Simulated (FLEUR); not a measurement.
# MnCo (Pm-3m) in FLEUR: a series of runs

The runs below take MnCo through single point, with PBEsol.

Everything below comes from runs of FLEUR MaX-R8.1 (later development tree). Logs are shortened: lines on timing, memory, paths and dates and some standing lists are left out, and cuts for length are marked.

## Step 1: Starting point

It takes space group Pm-3m (No. 221, cubic). Conventional cell: a = 2.854 Å, b = 2.854 Å, c = 2.854 Å, α = 90.00°, β = 90.00°, γ = 90.00°. Around Co (site symmetry m-3m) lie 8 Mn at 2.47 Å. Around Mn (site symmetry m-3m) lie 8 Co at 2.47 Å.

The cell comes from a database or a generator and needn't be the stable form of this composition.

## Step 2: Single point, PBEsol, collinear spin, ferromagnetic start

The input, inp.xml:

```xml
<?xml version="1.0" encoding="UTF-8" standalone="no"?>
<fleurInput fleurInputVersion="0.39">
   <comment>
      MnCo                                                                                                
   </comment>
   <calculationSetup>
      <cutoffs Kmax="4.92" Gmax="15.3" GmaxXC="15.3" numbands="0"/>
      <scfLoop itmax="60" minDistance="0.00001" maxIterBroyd="15" imix="Anderson" alpha="0.05" precondParam="0.0" spinf="2.0" sdNocoIR="T"/>
      <coreElectrons ctail="T" frcor="F" kcrel="0" coretail_lmax="0"/>
      <xcFunctional name="PBEs" relativisticCorrections="F"/>
      <magnetism jspins="2"/>
      <soc l_soc="F" theta="0.0" phi="0.0" spav="F"/>
      <expertModes spex="0" secvar="F"/>
      <geometryOptimization l_f="F" forcealpha="1.0" forcemix="BFGS" epsdisp="0.00001" epsforce="0.00001"/>
      <ldaU l_linMix="F" mixParam="0.05" spinf="1.0"/>
   </calculationSetup>
   <cell>
      <bzIntegration valenceElectrons="32.0" mode="hist" fermiSmearingEnergy="0.00183747">
         <kPointListSelection listName="default-1"/>
         <!-- k-points included here -->
         <xi:include xmlns:xi="http://www.w3.org/2001/XInclude" href="kpts.xml"> </xi:include>
      </bzIntegration>
      <!-- symmetry operations included here -->
      <xi:include xmlns:xi="http://www.w3.org/2001/XInclude" href="sym.xml"> </xi:include>
      <bulkLattice scale="1.0">
         <bravaisMatrix>
            <row-1>    5.3925224691585596     0.0000000000000000     0.0000000000000000</row-1>
            <row-2>    0.0000000000000000     5.3925224691585596     0.0000000000000000</row-2>
            <row-3>    0.0000000000000000     0.0000000000000000     5.3925224691585596</row-3>
         </bravaisMatrix>
      </bulkLattice>
   </cell>
   <atomSpecies>
      <species name="Cobalt (Co2.000" element="Co" atomicNumber="27">
         <mtSphere radius="1.99" gridPoints="715" logIncrement="0.017"/>
         <atomicCutoffs lmax="9" lnonsphr="9"/>
         <electronConfig flipSpins="F">
            <coreConfig>(1s1/2) (2s1/2) (2p1/2) (2p3/2)</coreConfig>
            <valenceConfig>(3s1/2) (3p1/2) (3p3/2) (4s1/2) (3d3/2) (3d5/2)</valenceConfig>
            <stateOccupation state="(3d3/2)" spinUp="1.5" spinDown="1.3"/>
            <stateOccupation state="(3d5/2)" spinUp="3.0" spinDown="1.2"/>
         </electronConfig>
         <energyParameters s="4" p="4" d="3" f="4"/>
         <lo type="SCLO" l="0" n="3" eDeriv="0"/>
         <lo type="SCLO" l="1" n="3" eDeriv="0"/>
         <lo type="SCLO" l="1" n="3" eDeriv="1"/>
         <lo type="SCLO" l="2" n="3" eDeriv="2"/>
         <lo type="SCLO" l="3" n="4" eDeriv="2"/>
      </species>
      <species name="Manganese 4.001" element="Mn" atomicNumber="25">
         <mtSphere radius="1.99" gridPoints="715" logIncrement="0.017"/>
         <atomicCutoffs lmax="9" lnonsphr="9"/>
         <electronConfig flipSpins="F">
            <coreConfig>(1s1/2) (2s1/2) (2p1/2) (2p3/2)</coreConfig>
            <valenceConfig>(3s1/2) (3p1/2) (3p3/2) (4s1/2) (3d3/2) (3d5/2)</valenceConfig>
            <stateOccupation state="(3d3/2)" spinUp="1.5005" spinDown="0.4995"/>
            <stateOccupation state="(3d5/2)" spinUp="3.0" spinDown="0.0"/>
         </electronConfig>
         <energyParameters s="4" p="4" d="3" f="4"/>
         <lo type="SCLO" l="0" n="3" eDeriv="0"/>
         <lo type="SCLO" l="1" n="3" eDeriv="0"/>
         <lo type="SCLO" l="1" n="3" eDeriv="1"/>
         <lo type="SCLO" l="2" n="3" eDeriv="2"/>
         <lo type="SCLO" l="3" n="4" eDeriv="2"/>
      </species>
   </atomSpecies>
   <atomGroups>
      <atomGroup species="Cobalt (Co2.000">
         <relPos label="                   1">1.000/2.000 1.000/2.000 1.000/2.000</relPos>
         <force calculate="T" relaxXYZ="TTT"/>
      </atomGroup>
      <atomGroup species="Manganese 4.001">
         <relPos label="                   2">.0000000000 .0000000000 .0000000000</relPos>
         <force calculate="T" relaxXYZ="TTT"/>
      </atomGroup>
   </atomGroups>
   <output dos="F" band="F" slice="F">
      <checks vchk="F" cdinf="F"/>
      <bandDOS minEnergy="-.5*Htr" maxEnergy="0.5*Htr" sigma="0.015" storeEVData="T"/>
      <vacuumDOS vacdos="F" integ="F" star="F" nstars="0" locx1="0.0" locy1="0.0" locx2="0.0" locy2="0.0" nstm="0" tworkf="0.0"/>
      <unfoldingBand unfoldBand="F" supercellX="1" supercellY="1" supercellZ="1"/>
      <plotting iplot="0" polar="F">
         <plot TwoD="T" vec1="  1.0  0.0  0.0" vec2="  0.0  1.0  0.0" vec3="  0.0  0.0  1.0" zero="  0.0  0.0  0.0" file="plot"/>
      </plotting>
      <chargeDensitySlicing numkpt="0" minEigenval="0.0" maxEigenval="0.0" nnne="0" pallst="F"/>
      <specialOutput eonly="F"/>
      <moessbauerParams electricFieldGradient="T" isomerShift="T" coreHyperfine="T" valenceHyperfine="T"/>
      <magneticCircularDichroism mcd="F" energyLo="-10.0" energyUp="0.0"/>
   </output>
  <!-- We include the file relax.xml here to enable relaxations (see documentation) -->
  <xi:include xmlns:xi="http://www.w3.org/2001/XInclude" href="relax.xml"> <xi:fallback/> </xi:include>
</fleurInput>
```

The input, crystal.txt:

```
MnCo
&input cartesian=F /
2.8536000000  0.0000000000  0.0000000000
0.0000000000  2.8536000000  0.0000000000
0.0000000000  0.0000000000  2.8536000000
1.8897261246
1.0 1.0 1.0

2
27 0.5000000000  0.5000000000  0.5000000000 : 2.000
25 0.0000000000  0.0000000000  0.0000000000 : 4.001

&kpt div1=9 div2=9 div3=9 gamma=T /
```

Potentials or basis: all-electron, FLAPW.

Started as:

```bash
$ inpgen -f crystal.txt -profile fastHighL
$ # inp.xml edited to the form shown
$ fleur_MPI
```

What it wrote:

```text
Welcome to FLEUR        (www.flapw.de)
      MaX-Release 8.1          (www.max-centre.eu)

 ========== k-point set info ==========
 Selected k-point list: default-1
 k-point list type: mesh
 9 x 9 x 9
 Number of k points: 35

 ------------Calculation Setup---------------------------
 Number of MPI-tasks      :            1
 Number of PE/node        :            1
 Number of OMP-threads    :            1
 Most efficient MPI parallelization for:
           1           5           7          35
 Additional eigenvalue parallelization possible
 Number of basis functions:          392
 Approximate size of matrices (H+S) per k-point:         0.002 GB
 --------------------------------------------------------
 Iteration:     1   Distance:      32.10239520 me/bohr^3
 Iteration:     2   Distance:      23.80622992 me/bohr^3
 Iteration:     3   Distance:      21.17656293 me/bohr^3
 Iteration:     4   Distance:      12.57454396 me/bohr^3
 Iteration:     5   Distance:      13.71552627 me/bohr^3
 Iteration:     6   Distance:       4.84719383 me/bohr^3
 Iteration:     7   Distance:       1.69982909 me/bohr^3
 Iteration:     8   Distance:       1.81996322 me/bohr^3
 Iteration:     9   Distance:       1.12418852 me/bohr^3
 Iteration:    10   Distance:       0.65783004 me/bohr^3
[... 6 lines left out ...]
 Iteration:    17   Distance:       0.04255646 me/bohr^3
 Iteration:    18   Distance:       0.02979439 me/bohr^3
 Iteration:    19   Distance:       0.00791204 me/bohr^3
 Iteration:    20   Distance:       0.00323537 me/bohr^3
 Iteration:    21   Distance:       0.00215683 me/bohr^3
 Iteration:    22   Distance:       0.00030448 me/bohr^3
 Iteration:    23   Distance:       0.00013608 me/bohr^3
 Iteration:    24   Distance:       0.00006034 me/bohr^3
 Iteration:    25   Distance:       0.00001985 me/bohr^3
 Iteration:    26   Distance:       0.00000930 me/bohr^3

 ********************************************************************
 Run finished successfully
 Stop message:
   all done
 ********************************************************************
```

Wall time 85 s (1 thread of Arm Neoverse V2, shared host); peak memory 0.07 GiB.

Results:

```yaml
Free_energy: -69383.9035 eV
Band_gap_on_the_k_mesh: none (metal or under the smearing width)
Net_moment: 4.02 μB per cell
Site_moments: Co +1.25; Mn +2.69 μB
Valence_electrons_inside_the_program's_atomic_spheres: Co 15.22; Mn 12.89 (radii Co 1.99, Mn 1.99 bohr)
```

Levels at points of the mesh, in eV from the Fermi level:
Spin up:
```
           k point  band 15  band 16  band 17  band 18  band 19  band 20  band 21  band 22
(0.00, 0.00, 0.00)    -1.00    -1.00     0.27     0.27     0.27     9.44     9.44     9.44
```
Spin down:
| k point | band 11 | band 12 | band 13 | band 14 | band 15 | band 16 | band 17 | band 18 |
| --- | --- | --- | --- | --- | --- | --- | --- | --- |
| (0.00, 0.00, 0.00) | -3.14 | -0.84 | -0.84 | -0.84 | 1.51 | 1.51 | 2.50 | 2.50 |

Core levels (eV from the Fermi level):
```tsv
atom	levels
1 Co	1s1/2 -7576.5, 2s1/2 -890.7, 2p1/2 -772.0, 2p3/2 -757.2
2 Mn	1s1/2 -6414.3, 2s1/2 -736.6, 2p1/2 -630.1, 2p3/2 -619.7
```

## Step 3: Single point, PBEsol, collinear spin, ferromagnetic start

This run uses another cell than the first one, of 11.04 Å³/atom, 0.950 times its volume.

inp.xml, as its differences from that of step 2:

```diff
@@ -26,5 +26,5 @@
          <bravaisMatrix>
-            <row-1>    5.3925224691585596     0.0000000000000000     0.0000000000000000</row-1>
-            <row-2>    0.0000000000000000     5.3925224691585596     0.0000000000000000</row-2>
-            <row-3>    0.0000000000000000     0.0000000000000000     5.3925224691585596</row-3>
+            <row-1>    5.3011061229844847     0.0000000000000000     0.0000000000000000</row-1>
+            <row-2>    0.0000000000000000     5.3011061229844847     0.0000000000000000</row-2>
+            <row-3>    0.0000000000000000     0.0000000000000000     5.3011061229844847</row-3>
          </bravaisMatrix>
@@ -34,3 +34,3 @@
       <species name="Cobalt (Co2.000" element="Co" atomicNumber="27">
-         <mtSphere radius="1.99" gridPoints="715" logIncrement="0.017"/>
+         <mtSphere radius="1.99" gridPoints="705" logIncrement="0.017"/>
          <atomicCutoffs lmax="9" lnonsphr="9"/>
@@ -50,3 +50,3 @@
       <species name="Manganese 4.001" element="Mn" atomicNumber="25">
-         <mtSphere radius="1.99" gridPoints="715" logIncrement="0.017"/>
+         <mtSphere radius="1.99" gridPoints="705" logIncrement="0.017"/>
          <atomicCutoffs lmax="9" lnonsphr="9"/>
```

The input, crystal.txt:

```
MnCo
&input cartesian=F /
2.8052245529  0.0000000000  0.0000000000
0.0000000000  2.8052245529  0.0000000000
0.0000000000  0.0000000000  2.8052245529
1.8897261246
1.0 1.0 1.0

2
27 0.5000000000  0.5000000000  0.5000000000 : 2.000
25 0.0000000000  0.0000000000  0.0000000000 : 4.001

&kpt div1=9 div2=9 div3=9 gamma=T /
```

Potentials or basis: all-electron, FLAPW.

Started as:

```bash
$ inpgen -f crystal.txt -profile fastHighL
$ # inp.xml edited to the form shown
$ fleur_MPI
```

It took 82 s on 1 thread of Arm Neoverse V2, shared host; peak memory 0.07 GiB.

Results (log left out):

```yaml
Free_energy: -69383.9361 eV
Band_gap_on_the_k_mesh: none (metal or under the smearing width)
Net_moment: 3.97 μB per cell
Site_moments: Co +1.28; Mn +2.60 μB
Valence_electrons_inside_the_program's_atomic_spheres: Co 15.26; Mn 12.94 (radii Co 1.99, Mn 1.99 bohr)
```

Levels at points of the mesh, in eV from the Fermi level:
Spin up:
```
           k point  band 14  band 15  band 16  band 17  band 18  band 19  band 20  band 21  band 22  band 23
(0.00, 0.00, 0.00)    -2.37    -1.05    -1.05     0.30     0.30     0.30     9.73     9.73     9.73    15.78
```
Spin down:
```csv
k point,band 12,band 13,band 14,band 15,band 16,band 17
"(0.00, 0.00, 0.00)",-1.02,-1.02,-1.02,1.43,1.43,2.49
```

Core levels (eV from the Fermi level):
```csv
atom,levels
1 Co,"1s1/2 -7576.6, 2s1/2 -890.9, 2p1/2 -772.1, 2p3/2 -757.3"
2 Mn,"1s1/2 -6414.4, 2s1/2 -736.6, 2p1/2 -630.1, 2p3/2 -619.7"
```

(Part 1 of 2 ends here.)
